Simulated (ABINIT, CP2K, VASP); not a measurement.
# PtS2: equilibrium volume by level of theory

It takes space group P-3m1 (No. 164, trigonal). Conventional cell: a = 3.543 Å, b = 3.543 Å, c = 5.039 Å, α = 90.00°, β = 90.00°, γ = 120.00°. Pt (site symmetry -3m) is surrounded by 6 S at 2.34 Å. Around S (site symmetry 3m) lie 3 Pt at 2.34 Å.

```tsv
rung	level	program and potentials	cutoff (eV)	k mesh	smearing	equilibrium volume (Å³/atom)	notes
LDA	LDA	ABINIT, JTH PAW LDA v2.0	544	9 × 9 × 5	fermi-dirac 0.05	16.60	7.33 valence electrons an atom on average
LDA	LDA	ABINIT, PseudoDojo NC SR LDA v0.4.1 standard	1088	7 × 7 × 4	fermi-dirac 0.05	16.51	10 valence electrons an atom on average
LDA	LDA	VASP, LDA PAW files Pt, S, 600 eV	600	9 × 9 × 5	fermi-dirac 0.05	16.65	7.33 valence electrons an atom on average
GGA + dispersion	BLYP+D4	VASP, PBE PAW files Pt, S, 600 eV	600	9 × 9 × 5	fermi-dirac 0.05	17.83	potentials made for PBE; 7.33 valence electrons an atom on average
GGA + dispersion	PBE+TS	VASP, PBE PAW files Pt, S, 600 eV	600	9 × 9 × 5	fermi-dirac 0.05	18.06	7.33 valence electrons an atom on average
GGA	PBEsol	ABINIT, JTH PAW PBE v2.0	544	9 × 9 × 5	fermi-dirac 0.05	17.44	potentials made for PBE; 7.33 valence electrons an atom on average
GGA	PBEsol	CP2K, POTENTIAL_UZH Pt GTH-PBE-q18, S GTH-PBE-q6; TZVP-MOLOPT-PBE-GTH basis	-	7 × 7 × 4	fermi-dirac 0.05	18.51	atomic basis; potentials made for PBE; 10 valence electrons an atom on average
GGA	PBEsol	VASP, PBE PAW files Pt, S, 600 eV	600	9 × 9 × 5	fermi-dirac 0.05	17.66	potentials made for PBE; 7.33 valence electrons an atom on average
GGA + dispersion	PBEsol+D3(zero damping)	VASP, PBE PAW files Pt, S, 600 eV	600	9 × 9 × 5	fermi-dirac 0.05	16.12	potentials made for PBE; 7.33 valence electrons an atom on average
GGA + dispersion	PBEsol+D4	VASP, PBE PAW files Pt, S, 600 eV	600	9 × 9 × 5	fermi-dirac 0.05	16.48	potentials made for PBE; 7.33 valence electrons an atom on average
GGA + dispersion	RPBE+D3(zero damping)	VASP, PBE PAW files Pt, S, 600 eV	600	9 × 9 × 5	fermi-dirac 0.05	17.60	potentials made for PBE; 7.33 valence electrons an atom on average
GGA + dispersion	RPBE+D4	VASP, PBE PAW files Pt, S, 600 eV	600	9 × 9 × 5	fermi-dirac 0.05	16.31	potentials made for PBE; 7.33 valence electrons an atom on average
GGA + dispersion	revPBE+D3(BJ)	VASP, PBE PAW files Pt, S, 600 eV	600	9 × 9 × 5	fermi-dirac 0.05	16.40	potentials made for PBE; 7.33 valence electrons an atom on average
GGA + dispersion	revPBE+D3(zero damping)	VASP, PBE PAW files Pt, S, 600 eV	600	9 × 9 × 5	fermi-dirac 0.05	16.53	potentials made for PBE; 7.33 valence electrons an atom on average
GGA + dispersion	revPBE+D4	VASP, PBE PAW files Pt, S, 600 eV	600	9 × 9 × 5	fermi-dirac 0.05	16.50	potentials made for PBE; 7.33 valence electrons an atom on average
non-local van der Waals functional	PBE+rVV10	VASP, PBE PAW files Pt, S, 600 eV	600	9 × 9 × 5	fermi-dirac 0.05	19.05	7.33 valence electrons an atom on average
non-local van der Waals functional	optPBE-vdW	VASP, PBE PAW files Pt, S, 600 eV	600	9 × 9 × 5	fermi-dirac 0.05	19.69	potentials made for PBE; 7.33 valence electrons an atom on average
non-local van der Waals functional	vdW-DF-cx	VASP, PBE PAW files Pt, S, 600 eV	600	9 × 9 × 5	fermi-dirac 0.05	17.56	potentials made for PBE; 7.33 valence electrons an atom on average
```

Task: relaxation of cell and atoms. All rows: no spin polarisation. Smearing widths are in eV. Meshes differ between rows, which moves values too. Meshes are those of the run's cell of 3 atoms unless a note names another. Relaxations start from the cell shown or near it and stop with a little pressure left. Runs on faulty files, with rough fits or with known faults for this quantity aren't shown. No row holds spin-orbit coupling.

By rung: LDA 16.51 to 16.65; GGA + dispersion 16.12 to 18.06; GGA 17.44 to 17.66; non-local van der Waals functional 17.56 to 19.69; GGA in atomic bases 18.51 (Å³/atom).

The equilibrium volume of PtS2 depends strongly on how the weak contact between its layers is described. Strong Pt–S bonds hold each layer together, whereas the gap between sulfur sheets is soft, so small changes in attraction or exchange repulsion probably act mainly along the stacking axis. Adding D3 or D4 to PBEsol in VASP shrinks the volume from 17.66 to 16.12 or 16.48 Å³/atom. Overlap of sulfur p orbitals across the gap can reinforce such a contraction.

Including dispersion does not by itself guarantee a compact crystal: optPBE-vdW gives 19.69 Å³/atom and vdW-DF-cx 17.56, which fits the more repulsive exchange of the former. LDA and all the D3 and D4 results fall below the volume of the listed cell, which is close to the measured one, suggesting too much interlayer attraction; for LDA this comes from the local exchange-correlation itself, not from true dispersion. Volumes alone cannot show how much of each change lies in the layer spacing and how much in the plane.

Run times (inputs of 3 atoms): LDA cell relaxation in ABINIT (2 runs), 8.6 to 12 min each on 1 to 4 threads or MPI ranks. The times give a sense of scale. The hosts were shared with other jobs, which can slow a run.
